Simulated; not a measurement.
## Point defect: In on an Al site in AlN

These are results of an electronic-structure code, DFT PBE, scalar-relativistic, plane waves, PAW, not measurements. Run with 420 eV cutoff, 2×2×2 k-mesh, shifted by half a step, Gaussian smearing of 0.01 eV, collinear spin in charge +1, -1 alone.

Host crystal, relaxed:

```
Al N
1.0
     3.13021    0.00000    0.00000
    -1.56510    2.71084    0.00000
     0.00000    0.00000    5.01804
Al N
2 2
Direct
  0.66667 0.33333 0.49923
  0.33333 0.66667 0.99923
  0.66667 0.33333 0.88077
  0.33333 0.66667 0.38077
```

Supercell of 48 atoms, rows in host cell vectors: 0 -2 1; 2 2 1; -2 0 1. Atoms relax at the host's cell, keeping the symmetry that the supercell leaves at the site. The cell is small, so energies carry finite-size errors of tenths of an eV. The host's Kohn–Sham gap is 4.03 eV. Atoms are taken from and returned to the elements' standard states. Charged cells are corrected for image charges with the computed static dielectric tensor (mean 8.8) and aligned with the host's potential at far atoms (alignment terms reach 0.41 eV). No band-filling term is added, and the Fermi level counts from the host's valence band top.

Defect: In on an Al site set at (0.667, 0.333, 0.499) of the host cell. Before relaxation its nearest neighbours are 3 N at 1.90 Å, 1 N at 1.92 Å.

```tsv
charge	E_f at the valence band top (eV)	over the neutral state (eV)	moment (μB)	largest move (Å)	atoms near the site
+1	3.96	0.32	0.50	0.21	3 N at 2.10 Å, 1 N at 2.14 Å
0	3.65	0.00	0.00	0.21	3 N at 2.11 Å, 1 N at 2.12 Å
-1	8.35	4.70	1.00	0.41	3 N at 2.18 Å, 1 N at 2.25 Å
```

Among the charges computed the stable one is 0 at the valence band top and stays so across the gap. In charge +1, -1 the extra carrier would gain by moving to a band edge of the host, so it isn't bound in the gap. In charge +1 the cell has partly filled bands: a level of the defect may be part filled, the carrier may sit in the host's bands, or levels may cross between the k points, so transitions that involve it are doubtful. Fractional moments come from partly filled bands of the small cell.

Run times: 7 of the runs behind this needed 1.9 s to 1.9 min of wall time each (median 31 s), on 1 to 4 threads of Arm Neoverse V2 (where recorded). Among them: PBE single point, 3.9 s on 4 threads; PBE relaxation (3 runs), 31 s to 1.9 min each on 4 threads. Launch command of the longest: `dft run input.yaml --threads 4 --pin off --max-ram 6144MiB --backend cpu --events-out ev --progress --plain --runs-dir out`. This isn't a like-for-like benchmark. Some machines were shared, and the program was a development build.
